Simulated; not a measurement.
Input and command of a calculation (plane waves; scalar-relativistic PAW potentials unless the input names others):

```yaml
crystal:
  lattice:
    - [3.8639175299, 2.230833826, 2.614141511]
    - [-3.8639175299, 2.230833826, 2.614141511]
    - [0.0, -4.461667652, 2.614141511]
  atoms:
    - { symbol: Cs, position: [0.5, 0.5, 0.5] }
    - { symbol: Br, position: [0.0, 0.0, 0.0] }
    - { symbol: F, position: [0.0757917593, 0.8133984544, 0.6898761512] }
    - { symbol: F, position: [0.6898761512, 0.0757917593, 0.8133984544] }
    - { symbol: F, position: [0.8133984544, 0.6898761512, 0.0757917593] }
    - { symbol: F, position: [0.9242082407, 0.1866015456, 0.3101238488] }
    - { symbol: F, position: [0.3101238488, 0.9242082407, 0.1866015456] }
    - { symbol: F, position: [0.1866015456, 0.3101238488, 0.9242082407] }
basis:
  ecutwfc: 500
kpoints:
  mp_grid: { grid: [6, 6, 6] }
hamiltonian:
  xc: r2scan
scf:
  occupations: { method: fixed }
  max_iter: 75
output:
  forces: true
  eigenvalues: true
  stress: true
```

```bash
dft run input.yaml --threads 2 --pin off --max-ram 5120MiB --backend cpu --events-out ev --progress --plain --runs-dir out
```

Abridged log:
```
Basis set: ecut = 500 eV, 3429 PW (Γ), exchange–correlation on 160×160×160 points (64 copies of the dense FFT grid, shifted against one another)
Bands: 37, of which v1, the nominal top of the filled ones, is band 29 counted from 1 (28 counted from 0)
Symmetry: 6 space group operations
k-points: 40 of 216
SCF iter   1: F=—  HF=-13332.544273 eV  |F-HF|=—  |Δ(HF+E_count)|=         —  Δρ=8.92e-3  dr2=1.24e-1  dr2_τ=3.12e-1  ethr=1.77e-3  ⟨swp⟩=5.3  Hψ=6257  notcnv=0  defer=221
SCF iter   2: F=—  HF=-13332.607430 eV  |F-HF|=—  |Δ(HF+E_count)|=   6.32e-2  Δρ=4.11e-3  dr2=6.09e-3  dr2_τ=3.62e-3  ethr=2.14e-4  ⟨swp⟩=3.0  Hψ=3037  notcnv=0  defer=239
SCF iter   3: F=—  HF=-13332.608266 eV  |F-HF|=—  |Δ(HF+E_count)|=   8.35e-4  Δρ=1.72e-3  dr2=1.84e-3  dr2_τ=3.04e-4  ethr=1.05e-5  ⟨swp⟩=2.1  Hψ=2348  notcnv=0  defer=199
automatic band count: iteration 3 solves 36 bands in place of 37: the levels show a gap, and the empty bands left out lie too high to hold charge; the band table lists the bands solved (type scf.n_extra_bands for more)
SCF iter   4: F=—  HF=-13332.608430 eV  |F-HF|=—  |Δ(HF+E_count)|=   1.64e-4  Δρ=7.63e-4  dr2=3.02e-4  dr2_τ=5.36e-5  ethr=3.18e-6  ⟨swp⟩=2.0  Hψ=1507  notcnv=0  defer=199
SCF iter   5: F=—  HF=-13332.608456 eV  |F-HF|=—  |Δ(HF+E_count)|=   2.61e-5  Δρ=1.56e-4  dr2=1.20e-5  dr2_τ=2.22e-6  ethr=5.21e-7  ⟨swp⟩=2.5  Hψ=2143  notcnv=0  defer=160
SCF iter   6: F=—  HF=-13332.608459 eV  |F-HF|=—  |Δ(HF+E_count)|=   3.09e-6  Δρ=1.72e-5  dr2=2.91e-7  dr2_τ=1.96e-8  ethr=2.06e-8  ⟨swp⟩=2.4  Hψ=2552  notcnv=0  defer=124
SCF iter   7: F=-13332.608459 eV  HF=-13332.608459 eV  |F-HF|=4.40e-10  |Δ(HF+E_count)|=   6.23e-8  Δρ=1.41e-6  dr2=3.96e-9  dr2_τ=1.82e-10  ethr=1.72e-10  ⟨swp⟩=13.1  Hψ=8622  notcnv=0
SCF 1 converged in 7 iterations: F = -13332.608459 eV  dr2 = 3.96e-9
SCF converged after 7 iterations
Free energy (F): -13332.608459 eV
Harris-Foulkes:  -13332.608459 eV  (|F-HF|=4.40e-10)
Internal energy: -13332.608459 eV  (E = F + TS)
E sigma→0 (E₀):  -13332.608459 eV
Fermi energy:    1.144483 eV
--- Forces (eV/Å), atoms counted from 1 ---
  atom   1  Cs     0.00000000     0.00000000     0.00000000
  atom   2  Br     0.00000000     0.00000000     0.00000000
  atom   3  F     -0.00126581    -0.00073825     0.00122470
  atom   4  F      0.00127225    -0.00072710     0.00122470
  atom   5  F     -0.00000644     0.00146535     0.00122470
  atom   6  F      0.00126581     0.00073825    -0.00122470
  atom   7  F     -0.00127225     0.00072710    -0.00122470
  atom   8  F      0.00000644    -0.00146535    -0.00122470
--- Stress (GPa, compression-positive) ---
        1.042522       0.000000       0.000000
        0.000000       1.042522       0.000000
        0.000000       0.000000       1.049423
  P = ⅓ Tr σ = 1.0448 GPa (10.448 kbar)
```

One setting here is unusual or wrong in general: fixed occupations typed without regard to the gap (scf.occupations: {"method": "gaussian", "width": 0.02} → {"method": "fixed"}). For this cell it did little harm to the result: the run converged in 7 SCF iterations with an energy at zero smearing within 0.01 meV/atom of the reference's, pressure 1.04 GPa, largest force 0.002 eV/Å, gap on the mesh 4.31 eV. A reference run on usual settings, whose relaxation ended at this geometry, converged, and the end of its own relaxation has pressure 1.04 GPa, largest force 0.002 eV/Å, gap on the mesh 4.31 eV (its cell was held, or driven to that pressure on purpose).

It took 14 s on 2 threads of Arm Neoverse V1, on a shared host, peak memory 0.75 GiB.